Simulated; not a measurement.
BaC₂: moving Ba off its site

BaC₂, R-3m, a = 5.238 Å, c = 7.458 Å (as given, not relaxed at this level: -0.7 GPa, forces to 0.03 eV/Å). The structure is a Materials Project entry; whether it is the stable form wasn't checked. The program: PBE, PAW, 420 eV, Γ-centred 9×9×9 mesh on 3 atoms, Gaussian smearing 0.05 eV; no spin polarisation.

```yaml
crystal:
  lattice:
    - [2.61882, 1.51197, 2.48595]
    - [-2.61882, 1.51197, 2.48595]
    - [0.00000, -3.02395, 2.48595]
  atoms:
    - { symbol: Ba, position: [0.00000, 0.00000, 0.00000] }
    - { symbol: C, position: [0.58494, 0.58494, 0.58494] }
    - { symbol: C, position: [0.41506, 0.41506, 0.41506] }
```

Atom 1 (Ba) moves by x along the unit vector (0.000, 0.000, 1.000), with its periodic images; all else is held. y is the free energy of the cell over the start, F the force along the path summed over the moved atoms. Symmetry makes y even in x.

```tsv
x (Å)	y (meV)	F (eV/Å)
-0.5000	?	?
-0.2500	54.5	0.48
0.0000	0.0	0.00
0.0625	3.1	-0.10
0.1250	12.7	-0.21
0.1875	29.4	-0.33
0.3125	89.5	-0.65
0.3750	136.7	-0.87
0.4375	198.8	-1.13
```

**Question.** Fit y = c2 x² + c4 x⁴ to the energies of the other rows, give the force constant, and predict energy and force of the missing row.

**Answer.** Least squares on the rows shown. y = 789.97 x² + 1298.2 x⁴. The force constant is 2 c2 = 1.58 eV/Å² (for all images moving together, not for a lone atom). The force −dy/dx at the missing row is 1.44 eV/Å (computed 1.45). At x = -0.5000 the fit asked for gives 278.6 meV. The run gave 279.1 meV, so the fit is 0.5 meV too low, a small miss on the scale of the series.

Time and hardware: 9 of the runs behind this (PBE single point; inputs of 3 atoms) took 2.1 to 4 s of wall time each (median 3.7 s), on one thread (processor not recorded). The program was a development build.
